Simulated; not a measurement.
# TaAl3: response to strain, part 2 of 2

Aim: deform TaAl3 (equal xx and yy strain of -1 %) and compute stress, forces and field gradients with LAPW, PAW and all-electron datasets made for the crystal.

DFT LDA; a database cell (COD). «Crystal datasets» are all-electron PAW datasets made for this crystal. The steps go on from the part before.

## Step 5: All-electron PAW on datasets made for the crystal

Contents of input.yaml:

```yaml
crystal:
  lattice:
    - [-1.901394, 1.901394, 4.2701]
    - [1.901394, -1.901394, 4.2701]
    - [1.901394, 1.901394, -4.2701]
  atoms:
    - { symbol: Ta, position: [0.5, 0.5, 0.0] }
    - { symbol: Al, position: [0.0, 0.0, 0.0] }
    - { symbol: Al, position: [0.75, 0.25, 0.5] }
    - { symbol: Al, position: [0.25, 0.75, 0.5] }
kpoints:
  mp_grid: { grid: [15, 15, 15] }
scf:
  occupations: { method: fermi_dirac, width: 0.05 }
hamiltonian:
  xc: lda
  pseudopotentials: { kind: all_electron, datasets: crystal }
output:
  forces: true
  stress: true
  eigenvalues: true
  efg: { contact_densities: true }
```

On the command line:

```
$ dft run input.yaml --threads 1 --pin off --max-ram 4096MiB --backend cpu --events-out ev --progress --plain --runs-dir out
```

The program printed:

```text
hamiltonian.pseudopotentials.datasets: crystal makes datasets for this crystal and solves the spheres of its atoms anew in each pass: cutoff 260.0 eV, the density's 1040.0 eV; for an error of 0.50 meV an atom under PBE, 2.0 meV for the cell; an energy difference from a run of another recipe may be off by several times the error for the cell, under r2SCAN by more, where some 0.1 meV an atom stays at smaller errors; Al in spheres of 1.312 Å, 11 of its electrons in bands; Ta in spheres of 1.371 Å, 13 of its electrons in bands, 14 on its site; only band paths and densities of states list, in semicore columns, the levels of the semicore shells that are solved separately: 4f of Ta
Ta: output.efg is read without spin–orbit coupling, which moves field gradients at and beside such atoms by some per cent and up to a factor of two; PAW files take it under magnetization.noncollinear and magnetization.spin_orbit
Engine: dft
Pseudopotentials: kind: all_electron
Pseudopotential: Ta, paw, valence charge 27, recommended cutoff 260 eV (normal), Koelling and Harmon's equation, gaussian nucleus
Pseudopotential: Al, paw, valence charge 11, recommended cutoff 260 eV (normal), Koelling and Harmon's equation, gaussian nucleus
Functional definition: SPW92
  exchange = slater_x
  correlation = pw_c
Crystal: 4 atoms, lattice volume = 61.751 Å³
Basis set: ecut = 260 eV, 567 PW (Γ)
Bands: 28, of which v1, the nominal top of the filled ones, is band 23 counted from 1 (22 counted from 0)
Symmetry: 16 space group operations
Space group: I4/mmm (ITA 139), of the structure as read, at distance tolerance 4.0e-5 Å
k-points: 288 of 3375
Non-local potential: Ta, projectors of the file, l = 0: 2, l = 1: 2, l = 2: 2
Non-local potential: Al, projectors of the file, l = 0: 3, l = 1: 3
PAW form: soft (Blöchl's): semilocal exchange-correlation on the pseudo side does not see the compensation charge
PAW one-centre angular grid: Ta, 590 points (default); XC on its mesh's 1823 points in the sphere
PAW one-centre angular grid: Al, 110 points (default); XC on its mesh's 1989 points in the sphere
Initial density: superposition of atomic densities (neutral atoms: chi_scale 0, normalization atom)
Initial wavefunctions: pseudopotential atomic-orbital guess
Functional: x = slater, c = lda
iter 1 solved again at ethr=5.12e-3 eV; its pass at ethr=1.00e-1 eV (dr2=2.36e0 eV) is discarded
SCF iter   1: F=—  HF=-444070.579350 eV  |F-HF|=—  |Δ(HF+E_count)|=         —  Δρ=5.36e-2  dr2=2.67e0  ethr=5.12e-3  ⟨swp⟩=3.7  Hψ=41546  notcnv=0
preconditioner: auto → Kerker (q_TF=auto, 2.598 Å⁻¹)  [metal: Δε(μ)=0.013 eV  Ē_g=6.869 eV  σ=0.050 eV  W_gap=0.07  n_scr=14 (ndim 8)  ℏωp=17.7 eV  f_vac=0.000  D(μ)=1.04/eV (n_scr^D=2)]
SCF iter   2: F=—  HF=-444070.056238 eV  |F-HF|=—  |Δ(HF+E_count)|=   5.23e-1  Δρ=3.15e-2  dr2=8.16e-1  ethr=5.12e-3  ⟨swp⟩=2.9  Hψ=16611  notcnv=0
SCF iter   3: F=—  HF=-444069.864566 eV  |F-HF|=—  |Δ(HF+E_count)|=   1.92e-1  Δρ=9.85e-3  dr2=1.02e-1  ethr=1.77e-3  ⟨swp⟩=4.1  Hψ=20596  notcnv=0  defer=3
SCF iter   4: F=—  HF=-444069.874782 eV  |F-HF|=—  |Δ(HF+E_count)|=   1.02e-2  Δρ=4.12e-3  dr2=1.76e-2  ethr=2.22e-4  ⟨swp⟩=2.7  Hψ=18576  notcnv=0  defer=58
SCF iter   5: F=—  HF=-444069.873942 eV  |F-HF|=—  |Δ(HF+E_count)|=   8.40e-4  Δρ=2.28e-3  dr2=4.43e-3  ethr=3.83e-5  ⟨swp⟩=3.4  Hψ=19581  notcnv=0  defer=7
iter 6 solved again at ethr=5.57e-7 eV; its pass at ethr=9.62e-6 eV (dr2=2.56e-4 eV) is discarded
SCF iter   6: F=—  HF=-444069.872891 eV  |F-HF|=—  |Δ(HF+E_count)|=   1.05e-3  Δρ=6.16e-4  dr2=2.65e-4  ethr=5.57e-7  ⟨swp⟩=2.6  Hψ=35738  notcnv=0  defer=17
SCF iter   7: F=—  HF=-444069.871962 eV  |F-HF|=—  |Δ(HF+E_count)|=   9.29e-4  Δρ=4.26e-4  dr2=1.38e-4  ethr=5.57e-7  ⟨swp⟩=3.1  Hψ=20776  notcnv=0  defer=4
SCF iter   8: F=—  HF=-444069.872633 eV  |F-HF|=—  |Δ(HF+E_count)|=   6.71e-4  Δρ=1.07e-4  dr2=4.35e-6  ethr=3.00e-7  ⟨swp⟩=2.0  Hψ=35315  notcnv=0  defer=5
SCF iter   9: F=—  HF=-444069.872772 eV  |F-HF|=—  |Δ(HF+E_count)|=   1.39e-4  Δρ=7.17e-4  dr2=7.07e-4  ethr=9.45e-9  ⟨swp⟩=4.6  Hψ=22912  notcnv=0
SCF iter  10: F=—  HF=-444069.872639 eV  |F-HF|=—  |Δ(HF+E_count)|=   1.33e-4  Δρ=1.21e-4  dr2=2.09e-5  ethr=9.45e-9  ⟨swp⟩=4.4  Hψ=23327  notcnv=0
SCF iter  11: F=—  HF=-444069.872634 eV  |F-HF|=—  |Δ(HF+E_count)|=   5.09e-6  Δρ=2.06e-5  dr2=4.11e-7  ethr=9.45e-9  ⟨swp⟩=4.0  Hψ=19465  notcnv=0
SCF iter  12: F=-444069.872634 eV  HF=-444069.872634 eV  |F-HF|=1.14e-8  |Δ(HF+E_count)|=   1.31e-7  Δρ=6.80e-6  dr2=2.83e-8  ethr=8.93e-10  ⟨swp⟩=3.1  Hψ=16895  notcnv=0  defer=2
SCF 1 converged in 12 iterations: F = -444069.872632 eV  dr2 = 2.83e-8
  Residual-converged pass: ⟨swp⟩=4.1  Hψ=19568  notcnv=0  max |occ|·‖R‖ = 6.7e-6 eV (tolerance 6.7e-6 eV)  dr2=2.75e-8  dr2_onsite=5.45e-9  max |Δocc| = 8.8e-10
SCF converged after 12 iterations
Free energy (F): -444069.872632 eV
Harris-Foulkes:  -444069.872632 eV  (|F-HF|=1.14e-8)
Internal energy: -444069.866946 eV  (E = F + TS)
E sigma→0 (E₀):  -444069.869789 eV
Entropy (-TS):   -0.005686 eV (-1.421 meV/atom)
Past the cutoff: the bands carry plane waves up to 1.75 times it, of which those up to 1.5 times it add -0.000345 eV an atom, each by itself; the spheres take 0.000240 eV an atom off the energy for waves past 1.75 times it
By the cutoff:   a pressure is off by up to 0.007 GPa (1.2 times the spheres' own share and the shells' term, over an atom's volume, and 0.004 GPa: a bound that held against runs at twice the plane waves)
Past the cutoffs: a stress includes 0.0034 GPa for waves and charges beyond them, in addition to the slope of what the spheres take
In the spheres:  the bands' charges fall short by 6.0e-6 e at most (sound up to 1e-3), those of shells solved beside the bands by 2.5e-8 e (sound up to 5e-4)
Fermi energy:    15.122215 eV
--- Per-component energies (eV) ---
  The terms above E_closure are by the made datasets' own strengths, without shells solved beside the bands.
--- Forces (eV/Å), atoms counted from 1 ---
  atom   1  Ta     0.00000000     0.00000000    -0.00000000
  atom   2  Al    -0.00000000     0.00000000     0.00000000
  atom   3  Al    -0.00000000    -0.00000000    -0.00000000
  atom   4  Al     0.00000000     0.00000000     0.00000000
  max |Σ_I F_I| component: 1.21e-17 eV/Å
--- Stress (GPa, compression-positive) ---
       -1.492387       0.000000       0.000000
        0.000000      -1.492387       0.000000
        0.000000       0.000000      -3.746432
  P = ⅓ Tr σ = -2.2437 GPa (-22.437 kbar)
  It holds what live shells' own plane waves past their cutoff add
--- PAW observables at the nuclei: V_zz in 10²¹ V/m², potentials from the cell's mean, atoms counted from 1 ---
  atom   1  Ta V_zz =   -22.407641   η = -0.0000   by run symmetry: allowed
            electrostatic potential = -14485.728549 V   contact ρ = 8119504.362565 e/Å³
  atom   2  Al V_zz =    +4.430878   η = 0.0000   by run symmetry: allowed
            electrostatic potential = -1232.683597 V   contact ρ = 9993.181328 e/Å³
  atom   3  Al V_zz =    -0.891658   η = 0.0000   by run symmetry: allowed
            electrostatic potential = -1232.694012 V   contact ρ = 9990.032485 e/Å³
  atom   4  Al V_zz =    -0.891658   η = 0.0000   by run symmetry: allowed
            electrostatic potential = -1232.694012 V   contact ρ = 9990.032485 e/Å³
--- Band table (eV; the first three rows and the last of 288) ---
  k-point 0: bands = ["-87.1127", "-87.0123", "-87.0074", "-52.4482", "-49.3593", "-49.2887", "-49.2887", "-49.2267", "-49.2267", "-49.2034", "-49.2034", "-49.1927", "-49.1887", "-19.0698", "-19.0698", "-18.9043", "4.1064", "10.9610", "12.0617", "12.2075", "12.8893", "12.8893", "15.2869", "16.5361", "16.5361", "16.9146"]
  k-point 1: bands = ["-87.1127", "-87.0122", "-87.0075", "-52.4481", "-49.3593", "-49.2888", "-49.2887", "-49.2267", "-49.2256", "-49.2045", "-49.2033", "-49.1926", "-49.1888", "-19.0723", "-19.0719", "-18.9040", "4.2103", "11.0573", "11.8346", "12.1806", "12.6027", "13.1312", "14.7174", "16.6593", "16.7002", "17.0592"]
  k-point 2: bands = ["-87.1127", "-87.0119", "-87.0078", "-52.4480", "-49.3593", "-49.2888", "-49.2886", "-49.2270", "-49.2225", "-49.2076", "-49.2031", "-49.1924", "-49.1890", "-19.0792", "-19.0776", "-18.9030", "4.5180", "11.3346", "11.4824", "11.9780", "12.1200", "13.4753", "13.6622", "16.8385", "16.9158", "16.9715"]
  k-point 287: bands = ["-87.1127", "-87.0122", "-87.0074", "-52.4483", "-49.3588", "-49.2889", "-49.2889", "-49.2261", "-49.2261", "-49.2038", "-49.2037", "-49.1929", "-49.1887", "-19.0726", "-19.0701", "-18.9099", "6.2408", "6.4253", "11.5468", "13.2396", "13.7650", "14.4172", "14.9860", "15.0800", "15.5407", "18.1498"]
```

Run time: 61 s. Hardware: 1 thread of AMD EPYC 9R45 (Zen 5), shared host; peak memory 2.8 GiB.

Result: pressure -2.24 GPa; no gap; Vzz Ta1 -22.41 (η = 0.00), Al2 4.43 (η = 0.00), Al3 -0.89 (η = 0.00) (10²¹ V/m²).

## Step 6: Side by side

Stress (GPa, compression positive):

```tsv
method	xx	yy	zz	yz	xz	xy
LAPW	-1.49	-1.49	-3.74	0.00	0.00	0.00
PAW	-1.34	-1.34	-3.63	0.00	0.00	0.00
crystal datasets	-1.49	-1.49	-3.75	0.00	0.00	0.00
```

```
          method  pressure (GPa)  Vzz Ta1 (10²¹ V/m²)  Vzz Al2 (10²¹ V/m²)  Vzz Al3 (10²¹ V/m²)  SCF cycles, by the record's count
            LAPW           -2.24                    –                    –                    –                                 10
             PAW           -2.10               -22.74                 4.43                -0.89                                  6
crystal datasets           -2.24               -22.41                 4.43                -0.89                                 12
```

## Step 7: Results

What follows sums up all 2 parts.

| quantity | value |
| --- | --- |
| pressure | LAPW -2.24, PAW -2.10, crystal datasets -2.24 GPa |
| largest shear or deviatoric stress (LAPW) | 1.50 GPa |

The largest part of the stress beyond the pressure is 1.50 GPa in size, in the zz component; the atoms are carried along and not relaxed. No run of the undeformed cell stands beside it, so pressure and stress hold what the given cell had before the change, as far as its symmetry allows. PAW: stress within 0.15 GPa of LAPW. Crystal datasets: stress within 0.01 GPa of LAPW. Spin-orbit coupling is left out, though the cell holds Ta; in elements this heavy it can shift bands and gaps by tenths of an eV.
